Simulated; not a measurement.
# MnIr: the effect of functional

MnIr:

```xyz
2
Lattice="2.7076 0.0000 0.0000 0.0000 2.7076 0.0000 0.0000 0.0000 3.6185" Properties=species:S:1:pos:R:3 pbc="T T T"
Ir    0.0000    0.0000    0.0000
Mn    1.3538    1.3538    1.8093
```

The cell isn't the ideal one: volume scaled by 0.98.

Alike in all runs:

```yaml
Program: an electronic-structure code
Task: single point
Potentials_or_basis: all-electron LAPW, scalar-relativistic
Cutoff: 285 eV (chosen from the basis error)
Basis_error_allowed: 0.001 eV/atom
k_mesh: 10 × 10 × 7
Occupations: fermi-dirac, width 0.05 eV
Spin: collinear spin, ferromagnetic start
Starting_moments: "[0.6, 4.0] μB"
```

```csv
functional,pressure (GPa),moment (μB)
LDA,?,?
PBEsol,-16.2,1.47
r2SCAN,10.1,3.16
```

**Question.** What does the run with functional LDA give?

**Answer.** Pressure -24.6 GPa; moment 1.19 μB.

Caveats: the starting moments weren't kept.

Wall times with 2 atoms in the input: LDA single point, 30 s; PBEsol single point, 41 s; r2SCAN single point, 60 s. They ran on 2 threads of Arm Neoverse V2. Each time covers all that its run computed. The hosts were shared with other jobs. The program was a development build.
